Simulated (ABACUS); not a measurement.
# LiH: equation of state with LDA

The system is LiH.

```
Li H
1.0
     0.00000    2.03675    2.03675
     2.03675    0.00000    2.03675
     2.03675    2.03675    0.00000
Li H
1 1
Cartesian
  0.0000 0.0000 0.0000
  2.0368 2.0368 2.0368
```

* Program: ABACUS 3.10.1
* Task: equation of state
* Functional: LDA
* Potentials or basis: GBRV ultrasoft 1.5 LDA
* Cutoff: 544 eV
* Density cutoff: 4354 eV
* Basis: plane waves
* k mesh: 9 × 9 × 9
* Occupations: fermi-dirac, width 0.05 eV
* Spin: no spin polarisation

```json
{
  "Equilibrium volume": "7.49 Å³/atom (rough: see the caveat)",
  "Bulk modulus": "42 GPa (rough)"
}
```

Energy against volume, from the lowest point:
| volume (Å³/atom) | energy (meV/atom) |
| --- | --- |
| 7.942 | 0.00 |
| 8.280 | 6.07 |
| 8.618 | 14.60 |
| 8.956 | 25.14 |

All runs of the series together: 2.9 s on 4 threads of AMD EPYC 9R45 96-Core Processor (Zen 5), on a shared host.

Caveat: the minimum lies near or beyond the end of the volumes run.
